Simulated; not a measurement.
AlP: from supercell energies to defect levels (Fe on the Al site)

These are results of an electronic-structure code, DFT PBE, scalar-relativistic, plane waves, PAW, not measurements. Run with 420 eV cutoff, 2×2×2 k-mesh, shifted by half a step, Gaussian smearing of 0.01 eV, collinear spin.

Host crystal, relaxed:

```
CELL_PARAMETERS angstrom
0.00000 2.75367 2.75367
2.75367 0.00000 2.75367
2.75367 2.75367 0.00000
ATOMIC_POSITIONS crystal
Al 0.00000 0.00000 0.00000
P 0.75000 0.75000 0.75000
```

The Fe on the Al site was set at (0.000, 0.000, 0.000) of the host cell, in a supercell of 32 sites (668 Å³), relaxed at fixed cell in each charge q. The host's Kohn–Sham gap is 1.63 eV and its static dielectric constant 10.4 (mean). For each charge: the supercell's free energy over the neutral one with q electrons exchanged at the valence band top, F(q) − F(0) + qE_v; the image-charge term; and the term that aligns the potential far from the defect with the host's.

```json
{"q": "+1", "F(q) − F(0) + qE_v (eV)": "-0.229", "image charge (eV)": "0.229", "alignment (eV)": "0.061"}
{"q": "0", "F(q) − F(0) + qE_v (eV)": "0.000", "image charge (eV)": "0.000", "alignment (eV)": "0.000"}
{"q": "-1", "F(q) − F(0) + qE_v (eV)": "0.916", "image charge (eV)": "0.229", "alignment (eV)": "-0.118"}
```

Problem. Add the terms and find the levels between neighbouring charges, ε(q/q′) = [A(q′) − A(q)]/(q − q′), with and without the two corrections.

Solution. A(q): 0.061 eV for +1, 0.000 eV for 0, 1.027 eV for -1.
```tsv
level	corrected (eV over E_v)	uncorrected (eV)
(+1/0)	-0.06	0.23
(0/-1)	1.03	0.92
```

As a check, a point charge in a simple cubic cell of this volume has q²αe²/(2εL) = 0.225 q² eV (e² = 14.40 eV Å, α = 2.837, L = 8.74 Å); the shape of the real cell can change it somewhat. The term grows as q², so it pushes donor levels down and acceptor levels up. The program doubts the alignment for q = +1, -1, so levels beside it are uncertain by about that term.

Problem. Which of these charges is lowest with the Fermi level at the valence band top, at mid-gap and at the conduction band bottom?

Solution. The line A(q) + qE_F that lies lowest gives the charge: 0 at E_F = 0.00 eV, 0 at E_F = 0.82 eV, -1 at E_F = 1.63 eV. (+1/0) falls outside this Kohn–Sham gap, so the change of charge isn't reached within it; the real gap is usually wider and may hold a localised level, while a level that comes from a carrier in the host's bands only marks the band edge and moves with it. In charge +1, -1 the cell has partly filled levels, from a carrier spread over the host's bands, a defect level that the small cell broadens into a band, or a degenerate defect level that the symmetric start can't split, so the levels beside it are doubtful. In charge +1 the extra carrier may sit in the host's bands, sampled away from their edge; a term of -0.06 eV would put the level beside it at that edge (it also undoes corrections that don't apply to a spread carrier) and isn't included above. Charges beyond those computed could lie lower near the band edges.

Problem. The neutral defect forms at 2.29 eV with atoms taken from and returned to the elements. What are the formation energies at those three Fermi levels, and what share of sites would hold the defect at 1200 K with E_F at mid-gap, if the host still stood at that temperature?

Solution. E_f = E_f(0) + A(q) + qE_F = 2.29, 2.29, 1.69 eV. In the dilute limit the share is exp(−E_f/k_BT) = exp(−2.295/0.1034) = 2.3×10⁻¹⁰, leaving out degeneracy and vibrational entropy. Both elements stand at their elemental potentials, a limit that the host or competing compounds often put out of reach. The small cell and the narrow Kohn–Sham gap leave errors of tenths of an eV or more, which change the share by orders of magnitude.

Time and hardware: 7 of the runs behind this took 1.9 to 60 s of wall time each (median 18 s), on 1 to 4 threads of Arm Neoverse V1 (where recorded). For example: PBE single point, 3.9 s on 4 threads; PBE relaxation (3 runs), 56 to 60 s each on 4 threads. Launch command of the longest: `dft run input.yaml --threads 4 --pin off --max-ram 6144MiB --backend cpu --events-out ev --progress --plain --runs-dir out`. This isn't a like-for-like benchmark. Some machines were shared, so the times are rough. The program was a development build.
